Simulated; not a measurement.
# TaS2: response to strain, part 2 of 2

Aim: deform TaS2 (equal xx and yy strain of +3 %) and compute stress, forces and field gradients with LAPW, PAW and all-electron datasets made for the crystal.

DFT PBE; a database cell (COD). «Crystal datasets» are all-electron PAW datasets made for this crystal. Earlier steps stand in the parts before.

**5. All-electron PAW on datasets made for the crystal**

Input file input.yaml:

```yaml
crystal:
  lattice:
    - [3.4134208081, 0.0, 0.0]
    - [-1.7067104041, 2.9561091336, 0.0]
    - [0.0, 0.0, 12.097]
  atoms:
    - { symbol: Ta, position: [0.0, 0.0, 0.25] }
    - { symbol: Ta, position: [0.0, 0.0, 0.75] }
    - { symbol: S, position: [0.3333333333, 0.6666666667, 0.1212] }
    - { symbol: S, position: [0.6666666667, 0.3333333333, 0.6212] }
    - { symbol: S, position: [0.3333333333, 0.6666666667, 0.3788] }
    - { symbol: S, position: [0.6666666667, 0.3333333333, 0.8788] }
kpoints:
  mp_grid: { grid: [7, 7, 2] }
scf:
  occupations: { method: fermi_dirac, width: 0.01 }
hamiltonian:
  xc: pbe
  pseudopotentials: { kind: all_electron, datasets: crystal }
output:
  forces: true
  stress: true
  eigenvalues: true
  efg: { contact_densities: true }
```

Launch:

```
dft run input.yaml --threads 2 --pin off --max-ram 8192MiB --backend cpu --events-out ev --progress --plain --runs-dir out
```

Output:

```text
hamiltonian.pseudopotentials.datasets: crystal makes datasets for this crystal and solves the spheres of its atoms anew in each pass: cutoff 400.0 eV, the density's 1600.0 eV; for an error of 0.50 meV an atom under PBE, 3.0 meV for the cell; an energy difference from a run of another recipe may be off by several times the error for the cell, under r2SCAN by more, where some 0.1 meV an atom stays at smaller errors; S in spheres of 1.132 Å, 6 of its electrons in bands; Ta in spheres of 1.376 Å, 27 of its electrons in bands
band count auto-derived: 51 (N_el = 78.0; filled up to band 39; 47 by the electrons, moments and atoms)
Ta: output.efg is read without spin–orbit coupling, which moves field gradients at and beside such atoms by some per cent and up to a factor of two; PAW files take it under magnetization.noncollinear and magnetization.spin_orbit
Engine: dft
Pseudopotentials: kind: all_electron
Pseudopotential: Ta, paw, valence charge 27, recommended cutoff 400 eV (normal), Koelling and Harmon's equation, gaussian nucleus
Pseudopotential: S, paw, valence charge 6, recommended cutoff 400 eV (normal), Koelling and Harmon's equation, gaussian nucleus
Functional definition: PBE
  parameter kappa = 0.804
  parameter beta = 0.06672455060314922
  exchange = pbe_x(kappa = kappa, mu = beta*pi^2/3)
  correlation = pbe_c(beta = beta)
Crystal: 6 atoms, lattice volume = 122.064 Å³
Basis set: ecut = 400 eV, 2271 PW (Γ), exchange–correlation on 48×48×160 points (8 copies of the dense FFT grid, shifted against one another)
Bands: 51, of which v1, the nominal top of the filled ones, is band 39 counted from 1 (38 counted from 0)
Symmetry: 24 space group operations
Space group: P63/mmc (ITA 194), of the structure as read, at distance tolerance 5.0e-5 Å
k-points: 16 of 98
Non-local potential: Ta, projectors of the file, l = 0: 2, l = 1: 2, l = 2: 1, l = 3: 2
Non-local potential: S, projectors of the file, l = 0: 1, l = 1: 1, l = 2: 2
PAW form: soft (Blöchl's): semilocal exchange-correlation on the pseudo side does not see the compensation charge
PAW one-centre angular grid: Ta, 590 points (default); XC on its mesh's 1823 points in the sphere
PAW one-centre angular grid: S, 110 points (default); XC on its mesh's 1925 points in the sphere
Initial density: superposition of atomic densities (neutral atoms: chi_scale 0, normalization atom)
Initial wavefunctions: pseudopotential atomic-orbital guess
Functional: x = pbe(κ = 0.804, μ = 0.2195149727645171), c = pbe(β = 0.06672455060314922)
iter 1 solved again at ethr=1.86e-2 eV; its pass at ethr=1.00e-1 eV (dr2=1.45e1 eV) is discarded
SCF iter   1: F=—  HF=-892598.602884 eV  |F-HF|=—  |Δ(HF+E_count)|=         —  Δρ=7.69e-2  dr2=1.39e1  ethr=1.86e-2  ⟨swp⟩=2.4  Hψ=4076  notcnv=0
preconditioner: auto → LDOS  [insulator: Δε(μ)=0.065 eV  Ē_g=15.730 eV  σ=0.010 eV  W_gap=0.70  n_scr=38 (ndim 8)  ℏωp=26.5 eV  f_vac=0.019  D(μ)=3.12/eV (n_scr^D=14)  ε∞_Penn≈3.8  β→1.0]
SCF iter   2: F=—  HF=-892595.749899 eV  |F-HF|=—  |Δ(HF+E_count)|=    2.85e0  Δρ=5.09e-2  dr2=3.24e0  ethr=1.78e-2  ⟨swp⟩=3.6  Hψ=2102  notcnv=0
SCF iter   3: F=—  HF=-892595.192726 eV  |F-HF|=—  |Δ(HF+E_count)|=   5.57e-1  Δρ=1.53e-2  dr2=5.17e-1  ethr=4.15e-3  ⟨swp⟩=3.2  Hψ=2094  notcnv=0  defer=2
iter 4 solved again at ethr=6.16e-5 eV; its pass at ethr=6.63e-4 eV (dr2=4.80e-2 eV) is discarded
SCF iter   4: F=—  HF=-892595.146767 eV  |F-HF|=—  |Δ(HF+E_count)|=   4.60e-2  Δρ=4.92e-3  dr2=4.70e-2  ethr=6.16e-5  ⟨swp⟩=3.0  Hψ=3744  notcnv=0  defer=6
SCF iter   5: F=—  HF=-892595.168250 eV  |F-HF|=—  |Δ(HF+E_count)|=   2.15e-2  Δρ=3.03e-3  dr2=1.13e-2  ethr=6.03e-5  ⟨swp⟩=4.4  Hψ=2485  notcnv=0  defer=4  recentre
SCF iter   6: F=—  HF=-892595.110841 eV  |F-HF|=—  |Δ(HF+E_count)|=   5.74e-2  Δρ=1.85e-3  dr2=6.45e-3  ethr=1.45e-5  ⟨swp⟩=4.2  Hψ=2454  notcnv=0  defer=3
SCF iter   7: F=—  HF=-892595.112182 eV  |F-HF|=—  |Δ(HF+E_count)|=   1.34e-3  Δρ=5.17e-4  dr2=3.32e-4  ethr=8.27e-6  ⟨swp⟩=3.3  Hψ=1960  notcnv=0  defer=3
SCF iter   8: F=—  HF=-892595.111958 eV  |F-HF|=—  |Δ(HF+E_count)|=   2.24e-4  Δρ=1.50e-4  dr2=2.91e-5  ethr=4.26e-7  ⟨swp⟩=3.2  Hψ=2158  notcnv=0  defer=4
SCF iter   9: F=—  HF=-892595.111925 eV  |F-HF|=—  |Δ(HF+E_count)|=   3.28e-5  Δρ=2.59e-5  dr2=6.40e-7  ethr=3.73e-8  ⟨swp⟩=3.2  Hψ=2320  notcnv=0  defer=3
SCF iter  10: F=—  HF=-892595.111954 eV  |F-HF|=—  |Δ(HF+E_count)|=   2.90e-5  Δρ=7.12e-6  dr2=5.34e-8  ethr=8.21e-10  ⟨swp⟩=3.2  Hψ=1989  notcnv=0  defer=3
SCF iter  11: F=-892595.111954 eV  HF=-892595.111954 eV  |F-HF|=1.57e-8  |Δ(HF+E_count)|=   1.04e-7  Δρ=1.30e-6  dr2=2.85e-9  ethr=6.85e-11  ⟨swp⟩=3.2  Hψ=2020  notcnv=0  defer=3
SCF 1 converged in 11 iterations: F = -892595.111955 eV  dr2 = 2.85e-9
  Residual-converged pass: ⟨swp⟩=2.6  Hψ=1093  notcnv=0  max |occ|·‖R‖ = 6.4e-6 eV (tolerance 6.7e-6 eV)  dr2=2.83e-9  dr2_onsite=3.08e-8  max |Δocc| = 9.4e-11
SCF converged after 11 iterations
Free energy (F): -892595.111955 eV
Harris-Foulkes:  -892595.111955 eV  (|F-HF|=1.57e-8)
Internal energy: -892595.110696 eV  (E = F + TS)
E sigma→0 (E₀):  -892595.111326 eV
Entropy (-TS):   -0.001258 eV (-0.210 meV/atom)
Past the cutoff: the bands carry plane waves up to 1.75 times it, of which those up to 1.5 times it add -0.000464 eV an atom, each by itself; the spheres take 0.000319 eV an atom off the energy for waves past 1.75 times it
By the cutoff:   a pressure is off by up to 0.007 GPa (1.2 times the spheres' own share and the shells' term, over an atom's volume, and 0.004 GPa: a bound that held against runs at twice the plane waves)
Past the cutoffs: a stress includes 0.0003 GPa for waves and charges beyond them, in addition to the slope of what the spheres take
In the spheres:  the bands' charges fall short by 5.1e-7 e at most (sound up to 1e-3)
Fermi energy:    11.338100 eV
--- Per-component energies (eV) ---
  The terms above E_closure are by the made datasets' own strengths, without shells solved beside the bands.
--- Forces (eV/Å), atoms counted from 1 ---
  atom   1  Ta    -0.00000000    -0.00000000     0.00000000
  atom   2  Ta     0.00000000     0.00000000    -0.00000000
  atom   3  S      0.00000000    -0.00000000     0.39103855
  atom   4  S     -0.00000000     0.00000000     0.39103855
  atom   5  S      0.00000000    -0.00000000    -0.39103855
  atom   6  S     -0.00000000     0.00000000    -0.39103855
  max |Σ_I F_I| component: 1.16e-17 eV/Å
--- Stress (GPa, compression-positive) ---
       -5.768115      -0.000000       0.000000
       -0.000000      -5.768115      -0.000000
        0.000000      -0.000000      -0.917422
  P = ⅓ Tr σ = -4.1512 GPa (-41.512 kbar)
--- PAW observables at the nuclei: V_zz in 10²¹ V/m², potentials from the cell's mean, atoms counted from 1 ---
  atom   1  Ta V_zz =   -15.152506   η = 0.0000   by run symmetry: allowed
            electrostatic potential = -14486.855456 V   contact ρ = 8150586.703952 e/Å³
  atom   2  Ta V_zz =   -15.152506   η = 0.0000   by run symmetry: allowed
            electrostatic potential = -14486.855456 V   contact ρ = 8150586.703952 e/Å³
  atom   3  S  V_zz =    -4.065324   η = 0.0000   by run symmetry: allowed
            electrostatic potential = -1636.480786 V   contact ρ = 19787.824527 e/Å³
  atom   4  S  V_zz =    -4.065324   η = 0.0000   by run symmetry: allowed
            electrostatic potential = -1636.480786 V   contact ρ = 19787.824527 e/Å³
  atom   5  S  V_zz =    -4.065324   η = 0.0000   by run symmetry: allowed
            electrostatic potential = -1636.480786 V   contact ρ = 19787.824527 e/Å³
  atom   6  S  V_zz =    -4.065324   η = 0.0000   by run symmetry: allowed
            electrostatic potential = -1636.480786 V   contact ρ = 19787.824527 e/Å³
--- Band table (eV; the first three rows and the last of 16) ---
  k-point 0: bands = ["-56.8247", "-56.8247", "-23.3019", "-23.3018", "-23.2277", "-23.2277", "-23.2277", "-23.2277", "-8.7097", "-8.7097", "-8.6860", "-8.6860", "-8.6798", "-8.6798", "-8.6795", "-8.6795", "-8.6795", "-8.6795", "-8.6699", "-8.6699", "-8.6699", "-8.6699", "-2.6379", "-2.3697", "-1.2623", "-0.7840", "5.3808", "6.5639", "8.7918", "8.7918", "8.8367", "8.8367", "8.9700", "9.8676", "9.8676", "9.9086", "9.9086", "11.2421", "12.1371", "12.9587", "14.2545", "14.2545", "14.4243", "14.4243", "14.4702", "14.4702"]
  k-point 1: bands = ["-56.8247", "-56.8247", "-23.3019", "-23.3019", "-23.2277", "-23.2277", "-23.2277", "-23.2277", "-8.7097", "-8.7097", "-8.6860", "-8.6860", "-8.6798", "-8.6798", "-8.6795", "-8.6795", "-8.6795", "-8.6795", "-8.6699", "-8.6699", "-8.6699", "-8.6699", "-2.5223", "-2.5223", "-1.0087", "-1.0087", "5.8753", "5.8753", "8.8137", "8.8137", "8.8137", "8.8137", "9.8888", "9.8888", "9.8888", "9.8888", "10.0164", "10.0164", "12.7322", "12.7322", "14.3050", "14.3050", "14.3050", "14.3050", "14.5409", "14.5409"]
  k-point 2: bands = ["-56.8229", "-56.8229", "-23.2938", "-23.2938", "-23.2716", "-23.2716", "-23.2379", "-23.2379", "-8.7069", "-8.7069", "-8.6886", "-8.6886", "-8.6811", "-8.6811", "-8.6783", "-8.6783", "-8.6775", "-8.6775", "-8.6713", "-8.6713", "-8.6702", "-8.6702", "-2.3884", "-2.1263", "-1.1676", "-0.7302", "5.6950", "6.8495", "8.0579", "8.1385", "8.4930", "8.9970", "9.0670", "9.2763", "9.4683", "9.5646", "9.8987", "11.0974", "11.9048", "12.2634", "14.1039", "14.2256", "14.3139", "14.4599", "14.5348", "14.7522"]
  k-point 15: bands = ["-56.8144", "-56.8144", "-23.4141", "-23.4141", "-23.3495", "-23.3495", "-23.2551", "-23.2551", "-8.7013", "-8.7013", "-8.6936", "-8.6936", "-8.6813", "-8.6813", "-8.6757", "-8.6757", "-8.6749", "-8.6749", "-8.6737", "-8.6737", "-8.6714", "-8.6714", "-0.8641", "-0.8641", "-0.5098", "-0.5098", "6.5091", "6.5091", "6.6469", "6.6469", "7.6773", "7.6773", "8.0531", "8.0531", "8.6054", "8.6054", "9.7533", "9.7533", "11.7194", "11.7194", "13.7777", "13.7777", "15.1535", "15.1535", "15.9059", "15.9059"]
```

Wall time 17 s (2 threads of Arm Neoverse V2, shared host); peak memory 0.88 GiB.

Read from it: pressure -4.15 GPa; no gap; largest force 0.391 eV/Å; Vzz Ta1 -15.15 (η = 0.00), S3 -4.07 (η = 0.00) (10²¹ V/m²).

**6. Stress and forces compared**

Stress (GPa, compression positive):

| method | xx | yy | zz | yz | xz | xy |
| --- | --- | --- | --- | --- | --- | --- |
| LAPW | -5.77 | -5.77 | -0.92 | 0.00 | 0.00 | 0.00 |
| PAW | -5.85 | -5.85 | -0.99 | 0.00 | 0.00 | 0.00 |
| crystal datasets | -5.77 | -5.77 | -0.92 | 0.00 | 0.00 | 0.00 |

Forces (eV/Å):

| atom | LAPW x | LAPW y | LAPW z | PAW x | PAW y | PAW z | crystal datasets x | crystal datasets y | crystal datasets z |
| --- | --- | --- | --- | --- | --- | --- | --- | --- | --- |
| Ta1 | 0.000 | 0.000 | 0.000 | 0.000 | 0.000 | 0.000 | 0.000 | 0.000 | 0.000 |
| Ta2 | 0.000 | 0.000 | 0.000 | 0.000 | 0.000 | 0.000 | 0.000 | 0.000 | 0.000 |
| S3 | 0.000 | 0.000 | 0.391 | 0.000 | 0.000 | 0.399 | 0.000 | 0.000 | 0.391 |
| S4 | 0.000 | 0.000 | 0.391 | 0.000 | 0.000 | 0.399 | 0.000 | 0.000 | 0.391 |
| S5 | 0.000 | 0.000 | -0.391 | 0.000 | 0.000 | -0.399 | 0.000 | 0.000 | -0.391 |
| S6 | 0.000 | 0.000 | -0.391 | 0.000 | 0.000 | -0.399 | 0.000 | 0.000 | -0.391 |

| method | pressure (GPa) | largest force (eV/Å) | Vzz Ta1 (10²¹ V/m²) | Vzz S3 (10²¹ V/m²) | SCF cycles, all passes |
| --- | --- | --- | --- | --- | --- |
| LAPW | -4.15 | 0.391 | – | – | 9 |
| PAW | -4.23 | 0.399 | -15.68 | -4.07 | 6 |
| crystal datasets | -4.15 | 0.391 | -15.15 | -4.07 | 11 |

**7. Summary of results**

The summary covers parts 1 to 2.

| quantity | value |
| --- | --- |
| pressure | LAPW -4.15, PAW -4.23, crystal datasets -4.15 GPa |
| largest shear or deviatoric stress (LAPW) | 3.23 GPa |

**Reading.** The largest part of the stress beyond the pressure is 3.23 GPa in size, in the zz component; the atoms are carried along and not relaxed. No run of the undeformed cell stands beside it, so the pressure holds what the given cell had before the change. PAW: stress within 0.09 GPa of LAPW, forces within 8 meV/Å. Crystal datasets: stress within 0.01 GPa of LAPW, forces within 1 meV/Å. Spin-orbit coupling is left out, though the cell holds Ta; in elements this heavy it can shift bands and gaps by tenths of an eV.
